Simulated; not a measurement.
GaAs:

```
CELL_PARAMETERS angstrom
0.00000 2.90031 2.90031
2.90031 0.00000 2.90031
2.90031 2.90031 0.00000
ATOMIC_POSITIONS crystal
As 0.75000 0.75000 0.75000
Ga 0.00000 0.00000 0.00000
```

The cell isn't the ideal one: cell stretched.

| Quantity | Value |
| --- | --- |
| Program | unnamed code |
| Task | relaxation of cell and atoms |
| Functional | r2SCAN-PBE |
| Potentials or basis | all-electron LAPW, scalar-relativistic |
| Basis error allowed | 0.002 eV/atom |
| k mesh | 8 × 8 × 8 |
| Occupations | tetrahedron |
| Spin | no spin polarisation |

At the start: volume 24.40 Å³/atom.

Task: Where does the relaxation end?

Result: Over 4 steps the energy falls by 43.9 meV/atom and the volume is 22.27 Å³/atom (-8.7 %); space group F-43m (No. 216, to 0.05 Å).

Step by step:
```csv
step,energy change (eV),largest force (eV/Å),volume (Å³)
1,0.0000,0.0000,48.79
2,-0.0877,0.0000,44.45
3,-0.0877,0.0000,44.54
4,-0.0877,0.0000,44.54
```

Final structure:
```
CELL_PARAMETERS angstrom
0.00000 2.81347 2.81347
2.81347 0.00000 2.81347
2.81347 2.81347 0.00000
ATOMIC_POSITIONS crystal
As 0.75000 0.75000 0.75000
Ga 0.00000 0.00000 0.00000
```

Caveat: with tetrahedron occupations forces and stress needn't match the slope of the energy.

Time and hardware: the r2SCAN-PBE cell relaxation behind this (2 atoms in its input) took 28 s on one thread of Intel Xeon 6975P-C (Granite Rapids), with a peak memory of 0.37 GiB. Launch command: `dft run input.yaml --threads 1 --pin off --max-ram 3072MiB --backend cpu --events-out ev --progress --plain --runs-dir out`. The host was shared, and the program was a development build.
